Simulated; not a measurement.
# FeNi (R-3m): the volume from the results

The reference geometry is a structure from the Materials Project; nothing is relaxed.

Functional, mesh and filling: r²SCAN, 15×15×15 k mesh, Fermi–Dirac smearing of 0.05 eV. PAW means the program on its default frozen-core files. Site moments are integrated in spheres about the atoms.

The input and its command:

```yaml
crystal:
  lattice:
    - [1.2579322376, 0.726267516, 4.1316480627]
    - [-1.2579322376, 0.726267516, 4.1316480627]
    - [0.0, -1.452535032, 4.1316480627]
  atoms:
    - { symbol: Fe, position: [0.0, 0.0, 0.0], spin: 3.0 }
    - { symbol: Ni, position: [0.5, 0.5, 0.5], spin: 1.5 }
magnetization:
  spin_polarized: true
kpoints:
  mp_grid: { grid: [15, 15, 15] }
scf:
  occupations: { method: fermi_dirac, width: 0.05 }
  lower_state_search: "off"
hamiltonian:
  xc: r2scan
  pseudopotentials: { kind: paw }
output:
  forces: true
  stress: true
  eigenvalues: true
  populations: true
```

Command: `dft run input.yaml --threads 1 --pin off --max-ram 3072MiB --backend cpu --events-out ev --progress --plain --runs-dir out`

The cell is scaled evenly, and every run starts from the same moments. Some of the runs:

| V/V₀ | cell moment (μB) | largest site moment (μB) | F − F(V₀) (meV/atom) | pressure (GPa) |
| --- | --- | --- | --- | --- |
| 0.8 | 3.19 | 2.52 | 364 | 66.8 |
| 1 | 3.53 | 2.91 | 0 | -2.0 |
| 1.1 | 3.70 | 3.07 | 65 | -15.4 |

Q: Another run of the series gave cell moment (μB) = 3.45, largest site moment (μB) = 2.84, F − F(V₀) (meV/atom) = 5, pressure (GPa) = 5.9. At which V/V₀ was it made?
A. 0.66
B. 0.74
C. 1.04
D. 0.96
E. 0.86
F. 0.92

A: D. V/V₀ = 0.96.

Q: Another run of the series gave cell moment (μB) = 3.39, largest site moment (μB) = 2.77, F − F(V₀) (meV/atom) = 36, pressure (GPa) = 16.3. At which V/V₀ was it made?
A. 0.66
B. 1.04
C. 0.86
D. 0.96
E. 0.74
F. 0.92

A: F. V/V₀ = 0.92.

The whole series:

```tsv
V/V₀	cell moment (μB)	largest site moment (μB)	F − F(V₀) (meV/atom)	pressure (GPa)
0.66	1.65	1.24	1538	180.7
0.74	2.92	2.24	726	106.7
0.8	3.19	2.52	364	66.8
0.86	3.30	2.66	147	37.2
0.92	3.39	2.77	36	16.3
0.96	3.45	2.84	5	5.9
1	3.53	2.91	0	-2.0
1.04	3.62	2.98	15	-8.1
1.1	3.70	3.07	65	-15.4
```

The PAW files were made with PBE; the program remakes their cores once for the run's functional and then keeps them frozen. Under strong compression frozen cores are worth checking against an all-electron run. The runs typed with the search for lower states off end where their start leads. r²SCAN is known to give itinerant transition metals moments and polarisation energies that are too large. The magnetic state is the one that this cell and start allow. It needn't be the compound's measured order, which may need a larger cell or be absent.

Time and hardware: 9 timed runs behind this (inputs of 2 atoms) took 83 s to 2.2 min of wall time each (median 95 s), on one thread of Arm Neoverse V2. The hosts were shared, so the times are rough. The program was a development build.
